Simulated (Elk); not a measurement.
# BeS in Elk: the effect of functional

Crystal: BeS.

```xyz
2
Lattice="0.0000 2.4250 2.4250 2.4250 0.0000 2.4250 2.4250 2.4250 0.0000" Properties=species:S:1:pos:R:3 pbc="T T T"
S     3.6375    3.6375    3.6375
Be    0.0000    0.0000    0.0000
```

Alike in all runs:

- Program: Elk 11.2.3 (patched build)
- Task: band structure
- Potentials or basis: APW+lo
- rgkmax: 8
- k mesh: 9 × 9 × 9
- Occupations: fermi-dirac, width 0.05 eV
- Spin: no spin polarisation

Task: One run gave: gap on the mesh 4.23 eV. Which functional did it use?
A. PBE
B. LDA
C. PBEsol
D. TB-mBJ

Result: D.

```tsv
functional	gap on the mesh (eV)
PBE	3.21
LDA	3.00
PBEsol	3.03
TB-mBJ	4.23
```

Caveats: the mesh misses the band edges, which the band path finds closer together; some core charge leaks from the spheres; this is a model potential without an energy functional, so only levels have meaning (some runs).

Wall times with 2 atoms in the input: LDA band structure, 22 s; PBE band structure, 22 s; PBEsol band structure, 22 s; TB-mBJ band structure, 44 s. They ran on 2 threads of Arm Neoverse V2. This isn't a like-for-like benchmark. The hosts were shared with other jobs, which can slow a run.
